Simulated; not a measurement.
# CaNi2As2 (I4/mmm): equation of state

How stiff is CaNi2As2 (I4/mmm)? Energies and pressures are computed at volumes on both sides of the relaxed cell and fitted.

Program: an electronic-structure code. Level of theory: DFT PBE, scalar-relativistic, plane waves, PAW. These are calculated values, not measurements.

## (1) The starting structure

The structure is tetragonal, space group I4/mmm (No. 139). Conventional cell: a = 4.096 Å, b = 4.096 Å, c = 10.011 Å, α = 90.00°, β = 90.00°, γ = 90.00°. Ca (site symmetry 4/mmm) is surrounded by 8 As at 3.18 Å and 8 Ni at 3.23 Å. Ni (site symmetry -4m2) is surrounded by 4 As at 2.36 Å. As (site symmetry 4mm) is surrounded by 4 Ni at 2.36 Å and 1 As at 2.64 Å and 4 Ca at 3.18 Å.

Structure file:

```cif
data_structure
_symmetry_space_group_name_H-M 'P 1'
_symmetry_Int_Tables_number 1
_cell_length_a 5.7830
_cell_length_b 5.7830
_cell_length_c 5.7830
_cell_angle_alpha 138.521
_cell_angle_beta 138.521
_cell_angle_gamma 60.106
_cell_volume 83.97
loop_
_atom_site_label
_atom_site_type_symbol
_atom_site_fract_x
_atom_site_fract_y
_atom_site_fract_z
_atom_site_occupancy
Ca1 Ca 0.00000 0.00000 0.00000 1
Ni1 Ni 0.75000 0.25000 0.50000 1
Ni2 Ni 0.25000 0.75000 0.50000 1
As1 As 0.36814 0.36814 0.00000 1
As2 As 0.63186 0.63186 0.00000 1
```

This cell comes from an earlier session at PBE: 16.794 Å³/atom at -0.01 GPa, on a 14×14×14 mesh.

Volume factors to run: 0.980, 1.020, 0.960, 1.040.

## (2) At 0.980 of the relaxed volume

Input file input.yaml:

```yaml
crystal:
  lattice:
    - [-2.0341363624, 2.0341363624, 4.9719586907]
    - [2.0341363624, -2.0341363624, 4.9719586907]
    - [2.0341363624, 2.0341363624, -4.9719586907]
  atoms:
    - { symbol: Ca, position: [0.0, 0.0, 0.0] }
    - { symbol: Ni, position: [0.75, 0.25, 0.5] }
    - { symbol: Ni, position: [0.25, 0.75, 0.5] }
    - { symbol: As, position: [0.3681405882, 0.3681405882, 0.0] }
    - { symbol: As, position: [0.6318594118, 0.6318594118, 0.0] }
basis:
  ecutwfc: 420
  ecutrho_ratio: 4
kpoints:
  mp_grid: { grid: [14, 14, 14] }
hamiltonian:
  xc: pbe
scf:
  occupations: { method: gaussian, width: 0.05 }
output:
  forces: true
  stress: true
  eigenvalues: true
relax:
  f_tol: 0.01
  max_steps: 40
  cell: { stress_tol: 0.1, fix: [volume] }
```

Started as:

```console
dft run input.yaml --threads 2 --pin off --max-ram 5120MiB --backend cpu --events-out ev --progress --plain --runs-dir out
```

Standard output:

```text
Warning: RAYON_NUM_THREADS=2 ignored (pool sized by the plan → 2); use --threads N
Engine: dft, aarch64-unknown-linux-gnu
Pseudopotentials: kind: paw
Pseudopotential: Ca, paw, valence charge 10, recommended cutoff 420 eV (normal), Ca.paw
Pseudopotential: Ni, paw, valence charge 18, recommended cutoff 420 eV (normal), Ni.paw
Pseudopotential: As, paw, valence charge 15, recommended cutoff 420 eV (normal), As.paw
Functional definition: PBE
  parameter kappa = 0.804
  parameter beta = 0.06672455060314922
  exchange = pbe_x(kappa = kappa, mu = beta*pi^2/3)
  correlation = pbe_c(beta = beta)
Crystal: 5 atoms, lattice volume = 82.290 Å³
Basis set: ecut = 420 eV, 1637 PW (Γ), exchange–correlation on 80×80×80 points (8 copies of the dense FFT grid, shifted against one another)
Bands: 46, of which v1, the nominal top of the filled ones, is band 38 counted from 1 (37 counted from 0)
Symmetry: 16 space group operations
Space group: I4/mmm (ITA 139), of the structure as read, at distance tolerance 4.3e-5 Å
k-points: 244 of 2744
Non-local potential: Ca, projectors of the file, l = 0: 3, l = 1: 2, l = 2: 2
Non-local potential: Ni, projectors of the file, l = 0: 3, l = 1: 2, l = 2: 3, l = 3: 1
Non-local potential: As, projectors of the file, l = 0: 2, l = 1: 2, l = 2: 3, l = 3: 1
PAW form: soft (Blöchl's): semilocal exchange-correlation on the pseudo side does not see the compensation charge
PAW one-centre angular grid: Ca, 110 points (default); XC on 64 Gauss nodes
PAW one-centre angular grid: Ni, 590 points (default); XC on 64 Gauss nodes
PAW one-centre angular grid: As, 590 points (default); XC on 64 Gauss nodes
Initial density: superposition of atomic densities (neutral atoms: chi_scale 0, normalization atom), corrected by the library's trained network
Initial wavefunctions: pseudopotential atomic-orbital guess
Functional: x = pbe(κ = 0.804, μ = 0.2195149727645171), c = pbe(β = 0.06672455060314922)
SCF iter   1: F=—  HF=-23211.901829 eV  |F-HF|=—  |Δ(HF+E_count)|=         —  Δρ=4.30e-3  dr2=1.56e-2  ethr=1.77e-3  ⟨swp⟩=6.8  Hψ=44841  notcnv=0  defer=61
preconditioner: auto → Kerker (q_TF=auto, 2.692 Å⁻¹)  [metal: Δε(μ)=0.010 eV  Ē_g=9.958 eV  σ=0.050 eV  W_gap=0.11  n_scr=32 (ndim 8)  ℏωp=25.2 eV  f_vac=0.000  D(μ)=2.48/eV (n_scr^D=14)]
SCF iter   2: F=—  HF=-23211.901624 eV  |F-HF|=—  |Δ(HF+E_count)|=   2.06e-4  Δρ=1.32e-3  dr2=1.29e-3  ethr=2.05e-5  ⟨swp⟩=2.0  Hψ=17499  notcnv=0  defer=276
SCF iter   3: F=—  HF=-23211.901469 eV  |F-HF|=—  |Δ(HF+E_count)|=   1.55e-4  Δρ=6.83e-4  dr2=6.03e-4  ethr=1.70e-6  ⟨swp⟩=2.0  Hψ=15902  notcnv=0  defer=276
SCF iter   4: F=—  HF=-23211.901417 eV  |F-HF|=—  |Δ(HF+E_count)|=   5.15e-5  Δρ=2.20e-4  dr2=7.11e-5  ethr=7.93e-7  ⟨swp⟩=2.0  Hψ=12586  notcnv=0  defer=276
SCF iter   5: F=—  HF=-23211.901408 eV  |F-HF|=—  |Δ(HF+E_count)|=   9.11e-6  Δρ=5.76e-5  dr2=2.52e-6  ethr=9.35e-8  ⟨swp⟩=2.0  Hψ=14213  notcnv=0  defer=276
SCF iter   6: F=—  HF=-23211.901407 eV  |F-HF|=—  |Δ(HF+E_count)|=   8.54e-7  Δρ=2.88e-5  dr2=6.46e-7  ethr=3.31e-9  ⟨swp⟩=2.0  Hψ=16816  notcnv=0  defer=276
SCF iter   7: F=-23211.901407 eV  HF=-23211.901407 eV  |F-HF|=9.31e-10  |Δ(HF+E_count)|=   3.89e-8  Δρ=9.25e-6  dr2=8.27e-8  ethr=1.32e-10  ⟨swp⟩=7.1  Hψ=54880  notcnv=0
SCF 1 converged in 7 iterations: F = -23211.901407 eV  dr2 = 8.27e-8
relax step   1: F+E_penalty+E_count = -23211.90140743 eV  Δ(F+E_penalty+E_count) = +0.000e0 eV  max|allowed force component| = 1.377e-1 eV/Å  Δτ_max = 0.0000 Å  P = +2.085 GPa  Ω = 82.290 Å³  fix = [volume]  reactions: volume +2.085 GPa  (7 SCF iters, dr2 threshold 1.00e-7 eV, accepted)
Initial density: handed on by an earlier stage of this run
Initial wavefunctions: those handed on with the density
iter 1 solved again at ethr=2.71e-7 eV; its pass at ethr=3.10e-3 eV (dr2=2.06e-4 eV) is discarded
SCF iter   1: F=—  HF=-23211.902684 eV  |F-HF|=—  |Δ(HF+E_count)|=         —  Δρ=6.36e-4  dr2=1.97e-4  ethr=2.71e-7  ⟨swp⟩=2.0  Hψ=44128  notcnv=0
preconditioner: auto → Kerker (q_TF=auto, 2.692 Å⁻¹)  [metal: Δε(μ)=0.009 eV  Ē_g=9.944 eV  σ=0.050 eV  W_gap=0.10  n_scr=32 (ndim 8)  ℏωp=25.2 eV  f_vac=0.000  D(μ)=2.40/eV (n_scr^D=14)]
SCF iter   2: F=—  HF=-23211.902669 eV  |F-HF|=—  |Δ(HF+E_count)|=   1.56e-5  Δρ=2.76e-4  dr2=3.80e-5  ethr=2.59e-7  ⟨swp⟩=1.0  Hψ=11225  notcnv=0
SCF iter   3: F=—  HF=-23211.902664 eV  |F-HF|=—  |Δ(HF+E_count)|=   4.28e-6  Δρ=8.55e-5  dr2=5.01e-6  ethr=5.00e-8  ⟨swp⟩=2.0  Hψ=12931  notcnv=0
iter 4 did not close the SCF: its close was put off for the readings that it lacked (scf_convergence_deferred on its scf_iter line)
SCF iter   4: F=-23211.902664 eV  HF=-23211.902664 eV  |F-HF|=2.20e-7  |Δ(HF+E_count)|=   4.83e-7  Δρ=2.05e-5  dr2=4.55e-7  ethr=6.60e-9  ⟨swp⟩=2.0  Hψ=14161  notcnv=0
iter 5 did not close the SCF: its close was put off for the readings that it lacked (scf_convergence_deferred on its scf_iter line)
SCF iter   5: F=-23211.902664 eV  HF=-23211.902664 eV  |F-HF|=3.51e-8  |Δ(HF+E_count)|=   7.87e-8  Δρ=5.32e-6  dr2=4.36e-8  ethr=5.99e-10  ⟨swp⟩=2.1  Hψ=16992  notcnv=0
SCF iter   6: F=-23211.902664 eV  HF=-23211.902664 eV  |F-HF|=7.77e-9  |Δ(HF+E_count)|=   1.01e-8  Δρ=3.72e-6  dr2=1.26e-8  ethr=5.73e-11  ⟨swp⟩=2.1  Hψ=35725  notcnv=0
SCF 2 converged in 6 iterations: F = -23211.902664 eV  dr2 = 1.26e-8
relax step   2: F+E_penalty+E_count = -23211.90266372 eV  Δ(F+E_penalty+E_count) = -1.256e-3 eV  max|allowed force component| = 5.735e-2 eV/Å  Δτ_max = 0.0062 Å  P = +1.918 GPa  Ω = 82.290 Å³  energy of the carried Pulay correction = +4.392e-17 eV  fix = [volume]  reactions: volume +1.918 GPa  (6 SCF iters, dr2 threshold 5.00e-7 eV, accepted)
iter 1 solved again at ethr=9.48e-8 eV; its pass at ethr=3.10e-3 eV (dr2=7.21e-5 eV) is discarded
SCF iter   1: F=—  HF=-23211.902930 eV  |F-HF|=—  |Δ(HF+E_count)|=         —  Δρ=4.25e-4  dr2=6.95e-5  ethr=9.48e-8  ⟨swp⟩=2.0  Hψ=40241  notcnv=0
preconditioner: auto → Kerker (q_TF=auto, 2.692 Å⁻¹)  [metal: Δε(μ)=0.013 eV  Ē_g=9.940 eV  σ=0.050 eV  W_gap=0.14  n_scr=32 (ndim 8)  ℏωp=25.2 eV  f_vac=0.000  D(μ)=2.35/eV (n_scr^D=14)]
SCF iter   2: F=—  HF=-23211.902925 eV  |F-HF|=—  |Δ(HF+E_count)|=   5.36e-6  Δρ=1.97e-4  dr2=1.41e-5  ethr=9.15e-8  ⟨swp⟩=1.0  Hψ=11226  notcnv=0
SCF iter   3: F=—  HF=-23211.902924 eV  |F-HF|=—  |Δ(HF+E_count)|=   1.31e-6  Δρ=4.96e-5  dr2=1.27e-6  ethr=1.86e-8  ⟨swp⟩=2.1  Hψ=13528  notcnv=0
iter 4 did not close the SCF: its close was put off for the readings that it lacked (scf_convergence_deferred on its scf_iter line)
SCF iter   4: F=-23211.902923 eV  HF=-23211.902924 eV  |F-HF|=1.19e-7  |Δ(HF+E_count)|=   9.15e-8  Δρ=1.33e-5  dr2=1.93e-7  ethr=1.67e-9  ⟨swp⟩=2.1  Hψ=15324  notcnv=0
iter 5 did not close the SCF: its close was put off for the readings that it lacked (scf_convergence_deferred on its scf_iter line)
SCF iter   5: F=-23211.902924 eV  HF=-23211.902924 eV  |F-HF|=1.30e-8  |Δ(HF+E_count)|=   2.29e-8  Δρ=3.50e-6  dr2=1.83e-8  ethr=2.55e-10  ⟨swp⟩=1.3  Hψ=11450  notcnv=0
SCF iter   6: F=-23211.902924 eV  HF=-23211.902924 eV  |F-HF|=1.32e-9  |Δ(HF+E_count)|=   2.42e-9  Δρ=1.61e-6  dr2=2.15e-9  ethr=2.41e-11  ⟨swp⟩=2.0  Hψ=35537  notcnv=0
SCF 3 converged in 6 iterations: F = -23211.902924 eV  dr2 = 2.15e-9
relax step   3: F+E_penalty+E_count = -23211.90292352 eV  Δ(F+E_penalty+E_count) = -2.598e-4 eV  max|allowed force component| = 1.260e-3 eV/Å  Δτ_max = 0.0047 Å  P = +1.803 GPa  Ω = 82.290 Å³  energy of the carried Pulay correction = +1.647e-17 eV  fix = [volume]  reactions: volume +1.803 GPa  (6 SCF iters, dr2 threshold 2.06e-7 eV, accepted)
Initial wavefunctions: pseudopotential atomic-orbital guess (no wavefunctions were taken with the density)
iter 1 solved again at ethr=2.36e-6 eV; its pass at ethr=3.10e-3 eV (dr2=1.80e-3 eV) is discarded
SCF iter   1: F=—  HF=-23211.902923 eV  |F-HF|=—  |Δ(HF+E_count)|=         —  Δρ=2.25e-6  dr2=3.31e-9  ethr=2.36e-6  ⟨swp⟩=2.1  Hψ=68126  notcnv=0
eigensolver tolerance schedule: the retry pair's looser diagonalisation over-reported the residual by 542816.24 of it (diagonalisation noise at an unbounded share of the residual, at the tolerance the schedule requests for it); recorded, not acted on — ethr = c·dr2/N_el stays at c = 1.0e-1
SCF iter   2: F=—  HF=-23211.902923 eV  |F-HF|=—  |Δ(HF+E_count)|=   4.51e-7  Δρ=9.79e-7  dr2=1.26e-9  ethr=4.36e-12  ⟨swp⟩=4.0  Hψ=35090  notcnv=0
SCF iter   3: F=—  HF=-23211.902923 eV  |F-HF|=—  |Δ(HF+E_count)|=  1.56e-10  Δρ=6.71e-7  dr2=6.87e-10  ethr=1.66e-12  ⟨swp⟩=2.0  Hψ=16238  notcnv=0
iter 4 did not close the SCF: its close was put off for the readings that it lacked (scf_convergence_deferred on its scf_iter line)
SCF iter   4: F=-23211.902923 eV  HF=-23211.902923 eV  |F-HF|=1.13e-10  |Δ(HF+E_count)|=  6.55e-11  Δρ=3.32e-7  dr2=1.38e-10  ethr=1.00e-12  ⟨swp⟩=2.5  Hψ=16841  notcnv=0
iter 5 did not close the SCF: its close was put off for the readings that it lacked (scf_convergence_deferred on its scf_iter line)
SCF iter   5: F=-23211.902923 eV  HF=-23211.902923 eV  |F-HF|=7.28e-12  |Δ(HF+E_count)|=  4.37e-11  Δρ=1.00e-7  dr2=1.08e-11  ethr=1.00e-12  ⟨swp⟩=1.0  Hψ=11224  notcnv=0
SCF iter   6: F=-23211.902923 eV  HF=-23211.902923 eV  |F-HF|=7.28e-12  |Δ(HF+E_count)|=  3.64e-12  Δρ=5.57e-8  dr2=2.57e-12  ethr=1.00e-12  ⟨swp⟩=2.1  Hψ=31840  notcnv=0
SCF 4 converged in 6 iterations: F = -23211.902923 eV  dr2 = 2.57e-12
relax step   4: F+E_penalty+E_count = -23211.90292302 eV  Δ(F+E_penalty+E_count) = +5.019e-7 eV  max|allowed force component| = 1.271e-3 eV/Å  Δτ_max = 0.0000 Å  P = +1.803 GPa  Ω = 82.290 Å³  fix = [volume]  reactions: volume +1.803 GPa  stress off target by 1.08e-2 GPa on what of the cell is left free  SCF on the basis re-selected at this cell (its energy is not comparable with the rows above)  (6 SCF iters)
basis re-selected at this cell: Δ(F+E_penalty+E_count) = +5.019e-7 eV, ΔP = -0.000 GPa vs the last step (what re-selecting the basis moved, of the pressure what is left beyond the Pulay correction that the steps carried, after the strain that the cell walked since its last selection, with what the two solves' SCF thresholds leave and, on support functions, any second-order correction that the steps lacked; it is no measure of the basis error at this ecutwfc). This SCF's stress stands 1.08e-2 GPa from its target on what of the cell is left free (relax.cell.stress_tol is 1.00e-1 GPa) and its largest allowed force component is 1.27e-3 eV/Å (relax.f_tol is 1.00e-2 eV/Å): within both
SCF converged after 6 iterations
Free energy (F): -23211.902923 eV
Harris-Foulkes:  -23211.902923 eV  (|F-HF|=7.28e-12)
Internal energy: -23211.899988 eV  (E = F + TS)
E sigma→0 (E₀):  -23211.901456 eV
Entropy (-TS):   -0.002935 eV (-0.587 meV/atom)
Fermi energy:    13.520889 eV
--- Per-component energies (eV) ---
  E_band       = -1201.029441
  E_kinetic    = 1058.394720
  E_local      = -13085.913388  (includes V_loc(G=0)·N_el)
  E_nonlocal   = 6.240243
  E_hartree    = 6022.842259
  E_xc         = -467.491374
  E_vxc        = -551.661953  (∫ρ·V_xc dr)
  E_paw        = -7800.823141  (= ΣΔE_a)
  E_vpaw       = -673.774326  (= ΣTr[D̂ρ^β])
  E_aug_tail   = 0.000960  (compensation charges beyond the density's cutoff)
  E_ewald      = -8945.150267
  E_smearing   = -0.002935  (= −TS)
  E_closure    = 0.000000  (closes the sum)
  Σ components = -23211.902923   (vs F -23211.902923, Δ=0.00e0)
--- Forces (eV/Å), atoms counted from 1 ---
  atom   1  Ca     0.00000000     0.00000000     0.00000000
  atom   2  Ni    -0.00000000     0.00000000     0.00000000
  atom   3  Ni     0.00000000    -0.00000000     0.00000000
  atom   4  As    -0.00000000     0.00000000    -0.00127051
  atom   5  As    -0.00000000     0.00000000     0.00127051
  max |Σ_I F_I| component: 8.24e-18 eV/Å
--- Stress (GPa, compression-positive) ---
        1.797260      -0.000000      -0.000000
       -0.000000       1.797260       0.000000
       -0.000000      -0.000000       1.813473
  P = ⅓ Tr σ = 1.8027 GPa (18.027 kbar)
--- Band table (eV; the first three rows and the last of 244) ---
  k-point 0: bands = ["-89.6073", "-89.6043", "-50.0527", "-50.0486", "-50.0300", "-50.0300", "-50.0087", "-50.0087", "-27.3504", "-22.5010", "-22.4612", "-22.4612", "-22.4402", "-22.4402", "-22.4321", "-22.3867", "-22.3856", "-22.3778", "-22.3735", "-8.3956", "-8.3956", "-8.3824", "0.0332", "3.1527", "7.1057", "9.5928", "9.5928", "10.3139", "10.3584", "10.3584", "10.7099", "11.8429", "11.8723", "12.1506", "12.2724", "12.2724", "12.7115", "14.1484", "14.3193", "14.3193", "16.0406", "16.6797", "16.8414", "17.2056", "17.9637", "18.6405"]
  k-point 1: bands = ["-89.6072", "-89.6044", "-50.0526", "-50.0487", "-50.0301", "-50.0288", "-50.0099", "-50.0086", "-27.3500", "-22.5010", "-22.4613", "-22.4612", "-22.4403", "-22.4401", "-22.4320", "-22.3867", "-22.3855", "-22.3778", "-22.3736", "-8.4000", "-8.3984", "-8.3815", "0.0955", "3.1405", "7.1585", "9.4441", "9.5871", "10.1660", "10.3479", "10.3851", "10.7459", "11.8237", "11.8687", "12.1081", "12.1574", "12.2308", "12.8066", "13.6182", "14.0428", "15.0010", "16.3807", "16.6440", "17.1989", "17.4358", "17.9728", "18.6469"]
  k-point 2: bands = ["-89.6070", "-89.6046", "-50.0523", "-50.0489", "-50.0304", "-50.0256", "-50.0131", "-50.0083", "-27.3491", "-22.5010", "-22.4617", "-22.4613", "-22.4405", "-22.4399", "-22.4319", "-22.3865", "-22.3852", "-22.3777", "-22.3738", "-8.4114", "-8.4062", "-8.3792", "0.2713", "3.1090", "7.2851", "9.1149", "9.5700", "9.6801", "10.4410", "10.4523", "10.8266", "11.7897", "11.8367", "12.0002", "12.0028", "12.1231", "12.9072", "13.1602", "13.6439", "15.8770", "16.6402", "16.7229", "17.8459", "18.1186", "18.2607", "18.4264"]
  k-point 243: bands = ["-89.6073", "-89.6043", "-50.0527", "-50.0486", "-50.0300", "-50.0300", "-50.0087", "-50.0087", "-27.3502", "-22.5018", "-22.4629", "-22.4629", "-22.4384", "-22.4384", "-22.4313", "-22.3881", "-22.3843", "-22.3759", "-22.3754", "-8.3958", "-8.3958", "-8.3944", "1.0867", "1.3457", "8.2865", "9.8349", "9.8349", "9.8927", "9.8927", "10.5222", "10.7294", "11.4168", "12.1539", "12.3170", "12.3170", "12.7114", "13.5264", "14.2225", "14.4920", "15.4673", "15.6850", "15.6850", "17.1269", "17.4397", "17.9047", "17.9047"]
--- Relaxed structure (3 steps of the walk, 3 accepted, 1 SCFs on fresh bases) ---
  F+E_penalty+E_count = -23211.90292302 eV   max|allowed force component| = 1.271e-3 eV/Å   (the final SCF, on the basis selected at the relaxed cell)
  cell:  # Å, volume = 82.2901 Å³
    - [-2.0343495431897343, 2.0343495431897343, 4.97091671583526]
    - [2.0343495431897343, -2.0343495431897343, 4.97091671583526]
    - [2.0343495431897343, 2.0343495431897343, -4.97091671583526]
  atoms:
    - { symbol: Ca, position: [3.4890142575431885e-20, 3.48901425754319e-20, -5.917529608594261e-37] }
    - { symbol: Ni, position: [0.75, 0.24999999999999994, 0.5] }
    - { symbol: Ni, position: [0.24999999999999994, 0.75, 0.5] }
    - { symbol: As, position: [0.3692378848993723, 0.3692378848993723, -7.0710655961593575e-37] }
    - { symbol: As, position: [0.6307621151006276, 0.6307621151006276, -1.744282412790386e-36] }
```

It took 2.1 min on 2 threads of Arm Neoverse V1, shared host; peak memory 0.9 GiB.

Relaxation path:

| step | energy from step 1 (meV/atom) | largest force component (eV/Å) | pressure (GPa) | volume (Å³/atom) |
| --- | --- | --- | --- | --- |
| 1 | 0.0 | 0.138 | 2.09 | 16.458 |
| 2 | -0.3 | 0.057 | 1.92 | 16.458 |
| 3 | -0.3 | 0.001 | 1.80 | 16.458 |
| 4 | -0.3 | 0.001 | 1.80 | 16.458 |

Step 1 is the start. Step 4 repeats the geometry before it on a plane-wave basis chosen anew for the final cell, which leaves the energy as it was. The run keeps the 16 symmetry operations that it found, so it can't reach a distortion that breaks them.

This gives: volume 16.458 Å³/atom, pressure 1.80 GPa, metallic.

(Continued in part 2 of 4.)
